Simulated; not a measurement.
**Coordination and Cs-133 quadrupole coupling in Cs4PbCl6**

Cell: a computed structure from the Materials Project (it need not be an observed phase), taken as it stands.

Space group R-3c:H (No. 167); a = 13.2513, c = 16.7469 Å, γ = 120.00°.

```
site  Wyckoff  site symmetry       x       y       z
 Cs1       6a             32  0.0000  0.0000  0.2500
 Cs3      18e             .2  0.0395  0.7061  0.5833
  Pb       6b            -3.  0.0000  0.0000  0.5000
  Cl      36f              1  0.1631  0.1903  0.3991
```

One atom of each set is listed; the run and its k-mesh use a cell of 22 atoms with edges of 9.47, 9.47, 9.47 Å.

Method: Kohn–Sham DFT, PBE, plane waves and PAW, scalar-relativistic, 420 eV cutoff, Γ-centred 3×3×3 k-points, Fermi–Dirac smearing 0.02 eV.

Q(Cs-133) = -3.430 mb.

(1) Order the Cs environments from the weakest to the strongest quadrupole coupling.
A. Cs3: 8 Cl at 3.58–3.70 Å
B. Cs1: 6 Cl at 3.44 Å

## Answers

(1) A (0.279 MHz, η = 0.17), B (0.710 MHz, η = 0.00).

An axis of threefold or higher order runs through Cs1, so V_zz lies along it and η is zero. Like point charges on the first shell alone (each adding as 1/d³) would give the same order.

Without spin–orbit coupling (the program notes it for Cs) the gradients can shift by some per cent, and by up to a factor of two, as the program warns.

The run behind this (22 atoms in its input) took 1.9 min of wall time on one thread of Arm Neoverse N1. The command was `dft run input.yaml --threads 1 --pin off --max-ram 2560MiB --backend cpu --events-out ev --progress --plain --runs-dir out`. The host was shared with other jobs. The program was a development build.
